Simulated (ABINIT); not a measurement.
# LuHg (Pm-3m) in ABINIT: reference runs, part 2 of 2

ABINIT 10.8.3 (patched build).

## Step 3: Single point, PBE (atoms moved at random, drawn with an rms of 0.05 Å)

run.abi reads:

```
# Pseudopotentials
pp_dirpath "./"
pseudos "Hg.GGA_PBE-JTH.xml, Lu.GGA_PBE-JTH.xml"

# Structure
acell 6.8162421315 6.8162421315 6.8162421315
rprim
     1.0000000000     0.0000000000     0.0000000000
     0.0000000000     1.0000000000     0.0000000000
     0.0000000000     0.0000000000     1.0000000000
ntypat 2
znucl 80 71
natom 2
typat 1 2
xred
    -0.0119230000     0.0039680000    -0.0012410000
     0.4892270000     0.5014920000     0.5007980000
chkprim 0
chksymtnons 0
tolsym 1.0e-6

# Plane-wave basis
ecut 23.0
pawecutdg 45.0

# k points
kptopt 1
ngkpt 7 7 7
nshiftk 1
shiftk 0.0 0.0 0.0

# Exchange and correlation
ixc 11

# Bands and occupations
nband 23
occopt 3
tsmear 0.00183747

# SCF cycle
nstep 100
tolvrs 1.0e-9

# Output
iomode 3
prtwf 0
prtden 0
prteig 0
prtebands 0
enunit 2
```

Potentials or basis: JTH PAW PBE v2.0.

Started as:

```
> abinit run.abi > log 2>&1
```

run.abo:

```text
.Version 10.8.3 of ABINIT
 Symmetries : space group P1 (#  1); Bravais aP (primitive triclinic)
================================================================================
 Values of the parameters that define the memory need of the present run
     intxc =       0    ionmov =       0      iscf =      17    lmnmax =      32
     lnmax =       8     mgfft =      30  mpssoang =       4    mqgrid =    3001
     natom =       2  nloc_mem =       2    nspden =       1   nspinor =       1
    nsppol =       1      nsym =       1    n1xccc =       1    ntypat =       2
    occopt =       3   xclevel =       2
       mpw =        1684          nfft =       27000          nkpt =         172
 PAW method is used; the additional fine FFT grid is defined by:
   mgfftf=        45    nfftf =     91125
================================================================================
================================================================================

--------------------------------------------------------------------------------
------------- Echo of variables that govern the present computation ------------
--------------------------------------------------------------------------------
 -outvars: echo values of preprocessed input variables --------
            acell      6.8162421315E+00  6.8162421315E+00  6.8162421315E+00 Bohr
              amu      2.00590000E+02  1.74967000E+02
          chkprim           0
      chksymtnons           0
             ecut      2.30000000E+01 Hartree
           enunit           2
                       outvar_i_n : Printing only first  50 k-points.
              ixc          11
                       outvar_i_n : Printing only first  50 k-points.
         kptrlatt        7    0    0      0    7    0      0    0    7
          kptrlen      4.77136949E+01
            natom           2
            nband          23
            ngfft          30      30      30
          ngfftdg          45      45      45
             nkpt         172
            nstep         100
             nsym           1
           ntypat           2
                       prtocc : prtvol=0, do not print more k-points.
           occopt           3
        pawecutdg      4.50000000E+01 Hartree
         pawxcdev           0
           prtden           0
        prtebands           0
           prteig           0
            prtwf           0
          spgroup           1
           tolsym      1.00000000E-06
           tolvrs      1.00000000E-09
           tsmear      1.83747000E-03 Hartree
            typat      1  2
           useylm           1
                       outvars : Printing only first  50 k-points.
           xangst     -4.3006260971E-02  1.4312575990E-02 -4.4762869969E-03
                       1.7646417878E+00  1.8088816428E+00  1.8063783848E+00
            xcart     -8.1270054934E-02  2.7046848778E-02 -8.4589564852E-03
                       3.3346896893E+00  3.4182908990E+00  3.4135604270E+00
             xred     -1.1923000000E-02  3.9680000000E-03 -1.2410000000E-03
                       4.8922700000E-01  5.0149200000E-01  5.0079800000E-01
            znucl       80.00000   71.00000

================================================================================

 chkinp: Checking input parameters for consistency.

================================================================================
== DATASET  1 ==================================================================

--- !DatasetInfo
iteration_state: {dtset: 1, }
dimensions: {natom: 2, nkpt: 172, mband: 23, nsppol: 1, nspinor: 1, nspden: 1, mpw: 1684, }
cutoff_energies: {ecut:  23.0, pawecutdg:  45.0, }
[... 119 lines left out ...]
...

 Integrated electronic density in atomic spheres:
 ------------------------------------------------
 Atom  Sphere_radius  Integrated_density
    1        2.40020         10.02915157
    2        2.50723         22.62035459

================================================================================

 ----iterations are completed or convergence reached----

 Mean square residual over all n,k,spin=   95.674E-09; max=  10.239E-05
 reduced coordinates (array xred) for    2 atoms
      -0.011923000000      0.003968000000     -0.001241000000
       0.489227000000      0.501492000000      0.500798000000
 rms dE/dt=  2.8593E-03; max dE/dt=  3.4780E-03; dE/dt below (all hartree)
    1      -0.001765859462      0.003478024296     -0.002943762848
    2       0.001709425120     -0.003659705901      0.002975885778

 cartesian coordinates (angstrom) at end:
    1     -0.04300626097067     0.01431257599024    -0.00447628699695
    2      1.76464178779633     1.80888164276616     1.80637838476787

 cartesian forces (hartree/bohr) at end:
    1      0.00025492672612    -0.00052358250035     0.00043423109918
    2     -0.00025492672612     0.00052358250035    -0.00043423109918
 frms,max,avg= 4.1939755E-04 5.2358250E-04   4.140E-06  1.333E-05 -2.356E-06 h/b

 cartesian forces (eV/Angstrom) at end:
    1      0.01310885932113    -0.02692369468046     0.02232906089743
    2     -0.01310885932113     0.02692369468046    -0.02232906089743
 frms,max,avg= 2.1566289E-02 2.6923695E-02   2.129E-04  6.853E-04 -1.212E-04 e/A
 length scales=  6.816242131500  6.816242131500  6.816242131500 bohr
              =  3.606999997540  3.606999997540  3.606999997540 angstroms
 Fermi (or HOMO) energy (hartree) =   0.25634   Average Vxc (hartree)=  -0.39134
 Eigenvalues (hartree) for nkpt= 172  k points:
 kpt#   1, nband= 23, wtk=  0.00292, kpt=  0.0000  0.0000  0.0000 (reduced coord)
  -1.83434   -0.75310   -0.75310   -0.75310   -0.06617   -0.03756   -0.03756   -0.01286
  -0.01285   -0.01285    0.05357    0.05357    0.05357    0.05372    0.05372    0.05372
   0.05450    0.27478    0.27479    0.42081    0.42133    0.42486    0.42545
      occupation numbers for kpt#   1
   2.00000    2.00000    2.00000    2.00000    2.00000    2.00000    2.00000    2.00000
   2.00000    2.00000    2.00000    2.00000    2.00000    2.00000    2.00000    2.00000
   2.00000    0.00009    0.00009    0.00000    0.00000    0.00000    0.00000
 prteigrs : prtvol=0 or 1, do not print more k-points.

 Fermi (or HOMO) energy (eV) =   6.97533   Average Vxc (eV)= -10.64897
 Eigenvalues (   eV  ) for nkpt= 172  k points:
 kpt#   1, nband= 23, wtk=  0.00292, kpt=  0.0000  0.0000  0.0000 (reduced coord)
 -49.91505  -20.49282  -20.49279  -20.49279   -1.80061   -1.02204   -1.02195   -0.34991
  -0.34974   -0.34974    1.45780    1.45781    1.45781    1.46178    1.46178    1.46178
   1.48299    7.47720    7.47746   11.45093   11.46502   11.56106   11.57713
 prteigrs : prtvol=0 or 1, do not print more k-points.

--- !EnergyTerms
iteration_state     : {dtset: 1, }
comment             : Components of total free energy in Hartree
kinetic             :  2.42925106891129E+01
hartree             :  7.41436281584314E+01
xc                  : -8.87708445175607E+00
Ewald energy        : -1.95344348236843E+02
psp_core            :  1.37162449575156E+01
local_psp           : -1.84354978362199E+02
PAW spherical_terms : -4.34536813885515E+01
internal            : -3.19877708634290E+02
'-kT*entropy'       : -3.34540782782192E-04
total_energy        : -3.19878043175072E+02
total_energy_eV     : -8.70432498444548E+03
...

--- !EnergyTermsDC
iteration_state     : {dtset: 1, }
comment             : '"Double-counting" decomposition of free energy'
band_energy         : -6.95590412510365E+00
Ewald energy        : -1.95344348236843E+02
psp_core            :  1.37162449575156E+01
xc_dc               : -7.17388699198858E+01
PAW spherical_terms : -5.95548500567852E+01
internal            : -3.19877727381102E+02
'-kT*entropy'       : -3.34540782782192E-04
total_energy_dc     : -3.19878061921885E+02
total_energy_dc_eV  : -8.70432549457223E+03
...

--- !EnergyTermsWithPAWCore
iteration_state     : {dtset: 1, }
comment             : 'Components of total free energy, including PAW core contributions'
Total energy        : -3.41862633366785E+04
Total energy DC     : -3.41862633554253E+04
Total energy (eV)   : -9.30255615961176E+05
Total energy DC (eV): -9.30255616471303E+05
...

 Cartesian components of stress tensor (hartree/bohr^3)
  sigma(1 1)= -8.19736557E-05  sigma(3 2)=  1.37109170E-07
  sigma(2 2)= -8.21341316E-05  sigma(3 1)= -3.79798308E-08
  sigma(3 3)= -8.22821154E-05  sigma(2 1)=  5.74923313E-08

-Cartesian components of stress tensor (GPa)         [Pressure=  2.4163E+00 GPa]
- sigma(1 1)= -2.41174822E+00  sigma(3 2)=  4.03389106E-03
- sigma(2 2)= -2.41646958E+00  sigma(3 1)= -1.11740520E-03
- sigma(3 3)= -2.42082341E+00  sigma(2 1)=  1.69148279E-03

== END DATASET(S) ==============================================================
================================================================================

 -outvars: echo values of variables after computation  --------
            acell      6.8162421315E+00  6.8162421315E+00  6.8162421315E+00 Bohr
           etotal     -3.1987806192E+02
            fcart      2.5492672612E-04 -5.2358250035E-04  4.3423109918E-04
                      -2.5492672612E-04  5.2358250035E-04 -4.3423109918E-04
           strten     -8.1973655688E-05 -8.2134131647E-05 -8.2282115437E-05
                       1.3710917026E-07 -3.7979830816E-08  5.7492331341E-08
           xangst     -4.3006260971E-02  1.4312575990E-02 -4.4762869969E-03
                       1.7646417878E+00  1.8088816428E+00  1.8063783848E+00
             xred     -1.1923000000E-02  3.9680000000E-03 -1.2410000000E-03
                       4.8922700000E-01  5.0149200000E-01  5.0079800000E-01
 Calculation completed.
```

It took 5.6 min on 1 thread of AMD EPYC 9R14 (Zen 4), shared host; peak memory 0.37 GiB.

What came out:

| Quantity | Value |
| --- | --- |
| Free energy | -8704.3255 eV |
| Pressure | 2.4 GPa |
| Largest force | 0.037 eV/Å |
| Band gap on the k mesh | none (metal or under the smearing width) |
| Valence electrons inside the program's atomic spheres | Hg 10.03; Lu 22.62 |

Forces on the atoms (eV/Å):
```
Hg   0.013 -0.027  0.022
Lu  -0.013  0.027 -0.022
```

Spin-orbit coupling is left out, which matters for the levels of Hg, Lu.
